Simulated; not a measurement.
# Ta2H: computed DOS

```cif
data_structure
_symmetry_space_group_name_H-M 'P 1'
_symmetry_Int_Tables_number 1
_cell_length_a 2.9298
_cell_length_b 2.9298
_cell_length_c 4.7586
_cell_angle_alpha 90.000
_cell_angle_beta 90.000
_cell_angle_gamma 108.078
_cell_volume 38.83
loop_
_atom_site_label
_atom_site_type_symbol
_atom_site_fract_x
_atom_site_fract_y
_atom_site_fract_z
_atom_site_occupancy
Ta1 Ta 0.00000 0.50000 0.26457 1
Ta2 Ta 0.50000 0.00000 0.73543 1
H1 H 0.00000 0.00000 0.00000 1
```

The runs use the primitive cell with vectors (1.720, -2.371, 0.000), (1.720, 2.371, 0.000), (0.000, 0.000, 4.759) Å, to which the k mesh refers.

The conventional cell has a = 3.441 Å, b = 4.743 Å, c = 4.759 Å, α = 90.00°, β = 90.00°, γ = 90.00°. Ta (atom 1) is surrounded by 2 H at 1.93 Å. H (atom 3) is surrounded by 4 Ta at 1.93 Å.

Structure from Materials Project entry mp-24082 (possibly hypothetical), not relaxed further.

Spin polarisation is left out, and whether a magnetic state lies lower isn't shown here.

Spin–orbit coupling is left out, though it moves levels of the heavy atoms by tenths of an eV or more.

Level of theory: DFT, r2SCAN, all-electron LAPW, scalar-relativistic.

Settings: a Γ-centred 15×15×9 k mesh, Fermi–Dirac smearing of 0.03 eV, basis error target 1 meV/atom, no spin polarisation.

States per eV and cell, averaged over 0.4 eV, from -9.8 to 5.6 eV, with energies (bin centres) from the Fermi level; empty bins are left out. The partial columns, the largest 3 alone, are projections on Löwdin-orthogonalised atomic shells (those that the program's projection atoms carry: the occupied ones and, for some elements, an empty d or f shell; other empty shells have no column), summed over atoms of an element. Weights on diffuse s and p shells depend on that basis and aren't pure angular character.

```json
{"E (eV)": "-9.7", "total": "0.13", "Ta 5d": "0.00", "Ta 6s": "0.07", "H 1s": "0.04"}
{"E (eV)": "-9.3", "total": "0.22", "Ta 5d": "0.01", "Ta 6s": "0.11", "H 1s": "0.08"}
{"E (eV)": "-8.9", "total": "0.38", "Ta 5d": "0.03", "Ta 6s": "0.17", "H 1s": "0.15"}
{"E (eV)": "-8.5", "total": "0.52", "Ta 5d": "0.08", "Ta 6s": "0.19", "H 1s": "0.22"}
{"E (eV)": "-8.1", "total": "0.87", "Ta 5d": "0.24", "Ta 6s": "0.20", "H 1s": "0.38"}
{"E (eV)": "-7.7", "total": "1.17", "Ta 5d": "0.42", "Ta 6s": "0.17", "H 1s": "0.53"}
{"E (eV)": "-7.3", "total": "1.33", "Ta 5d": "0.57", "Ta 6s": "0.09", "H 1s": "0.63"}
{"E (eV)": "-6.9", "total": "0.33", "Ta 5d": "0.15", "Ta 6s": "0.01", "H 1s": "0.16"}
{"E (eV)": "-6.1", "total": "0.01", "Ta 5d": "0.00", "Ta 6s": "0.01", "H 1s": "0.00"}
{"E (eV)": "-5.7", "total": "0.07", "Ta 5d": "0.01", "Ta 6s": "0.05", "H 1s": "0.00"}
{"E (eV)": "-5.3", "total": "0.12", "Ta 5d": "0.03", "Ta 6s": "0.08", "H 1s": "0.00"}
{"E (eV)": "-4.9", "total": "0.21", "Ta 5d": "0.07", "Ta 6s": "0.12", "H 1s": "0.01"}
{"E (eV)": "-4.5", "total": "0.61", "Ta 5d": "0.34", "Ta 6s": "0.23", "H 1s": "0.01"}
{"E (eV)": "-4.1", "total": "1.13", "Ta 5d": "0.71", "Ta 6s": "0.36", "H 1s": "0.03"}
{"E (eV)": "-3.7", "total": "1.56", "Ta 5d": "1.03", "Ta 6s": "0.44", "H 1s": "0.04"}
{"E (eV)": "-3.3", "total": "1.42", "Ta 5d": "1.06", "Ta 6s": "0.28", "H 1s": "0.04"}
{"E (eV)": "-2.9", "total": "1.20", "Ta 5d": "1.02", "Ta 6s": "0.12", "H 1s": "0.03"}
{"E (eV)": "-2.5", "total": "1.45", "Ta 5d": "1.28", "Ta 6s": "0.11", "H 1s": "0.03"}
{"E (eV)": "-2.1", "total": "2.54", "Ta 5d": "2.25", "Ta 6s": "0.16", "H 1s": "0.07"}
{"E (eV)": "-1.7", "total": "2.47", "Ta 5d": "2.23", "Ta 6s": "0.11", "H 1s": "0.04"}
{"E (eV)": "-1.3", "total": "3.07", "Ta 5d": "2.75", "Ta 6s": "0.13", "H 1s": "0.06"}
{"E (eV)": "-0.9", "total": "3.17", "Ta 5d": "2.71", "Ta 6s": "0.17", "H 1s": "0.12"}
{"E (eV)": "-0.5", "total": "2.29", "Ta 5d": "2.00", "Ta 6s": "0.13", "H 1s": "0.03"}
{"E (eV)": "-0.1", "total": "1.58", "Ta 5d": "1.41", "Ta 6s": "0.07", "H 1s": "0.01"}
{"E (eV)": "0.3", "total": "1.06", "Ta 5d": "0.95", "Ta 6s": "0.04", "H 1s": "0.00"}
{"E (eV)": "0.7", "total": "0.48", "Ta 5d": "0.43", "Ta 6s": "0.02", "H 1s": "0.00"}
{"E (eV)": "1.1", "total": "0.73", "Ta 5d": "0.68", "Ta 6s": "0.02", "H 1s": "0.01"}
{"E (eV)": "1.5", "total": "1.17", "Ta 5d": "1.08", "Ta 6s": "0.04", "H 1s": "0.01"}
{"E (eV)": "1.9", "total": "1.41", "Ta 5d": "1.32", "Ta 6s": "0.04", "H 1s": "0.01"}
{"E (eV)": "2.3", "total": "1.69", "Ta 5d": "1.58", "Ta 6s": "0.05", "H 1s": "0.01"}
{"E (eV)": "2.7", "total": "2.06", "Ta 5d": "1.94", "Ta 6s": "0.04", "H 1s": "0.01"}
{"E (eV)": "3.1", "total": "1.77", "Ta 5d": "1.67", "Ta 6s": "0.03", "H 1s": "0.01"}
{"E (eV)": "3.5", "total": "2.11", "Ta 5d": "1.99", "Ta 6s": "0.04", "H 1s": "0.01"}
{"E (eV)": "3.9", "total": "2.49", "Ta 5d": "2.30", "Ta 6s": "0.10", "H 1s": "0.03"}
{"E (eV)": "4.3", "total": "3.81", "Ta 5d": "3.49", "Ta 6s": "0.20", "H 1s": "0.03"}
{"E (eV)": "4.7", "total": "3.91", "Ta 5d": "3.44", "Ta 6s": "0.28", "H 1s": "0.04"}
{"E (eV)": "5.1", "total": "1.64", "Ta 5d": "1.25", "Ta 6s": "0.19", "H 1s": "0.05"}
{"E (eV)": "5.5", "total": "1.12", "Ta 5d": "0.83", "Ta 6s": "0.12", "H 1s": "0.04"}
```

Problem. Which of the resolved shells contributes most within 0.3 eV of the Fermi level?

Solution. Ta 5d, with 90 % of all states there; Ta 6s follows with 4 %.

Problem. Where is the centre of the filled Ta 5d states between -14 eV and the top of the filled states?

Solution. -2.31 eV from the Fermi level.

Run time: the run behind this (3 atoms in its input) took 9 min of wall time on one thread (processor not recorded). The program was a development build.
